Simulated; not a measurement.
CuPd: how the energy converges with the cutoff

CuPd, R-3m, a = 2.709 Å, c = 12.657 Å. The structure is a Materials Project entry; whether it is the stable form wasn't checked. The program: PBE, PAW, cutoff varied, Γ-centred 18×18×18 mesh on 2 atoms, Gaussian smearing 0.10 eV; no spin polarisation. Single points at one geometry, the cutoff alone changed; ΔE is the energy at zero smearing over the run at 600 eV. The runs up to 350 eV lie under the cutoff recommended for these PAW datasets.

```
cutoff (eV)  ΔE (meV/atom)
        200       13619.55
        250        2167.29
        300         222.62
        350          13.26
        420              ?
        500           0.53
```

Q: Assume ΔE falls exponentially with the cutoff, fit y = ln ΔE against x, the cutoff in eV, to the other rows, and predict the missing value.

A: y = 9.519, 7.681, 5.405, 2.585, -0.635. Means x = 320.0, y = 4.9110; Σ(Δx)² = 53000, ΣΔxΔy = -1825; the slope is their ratio. y = 15.93 − 0.03443 x, a factor of ten per 67 eV. At 420 eV this gives ΔE = 4.35 meV/atom. The run gave 3.01, a ratio of 1.45. Between neighbouring rows the decay runs from a factor of ten per 41 eV to one per 109 eV, so one exponential is only a rough guide.

Timing: 7 of the runs behind this (PBE single point; inputs of 2 atoms) needed 8 to 30 s of wall time each (median 11 s), on 2 threads (processor not recorded). The program was a development build.
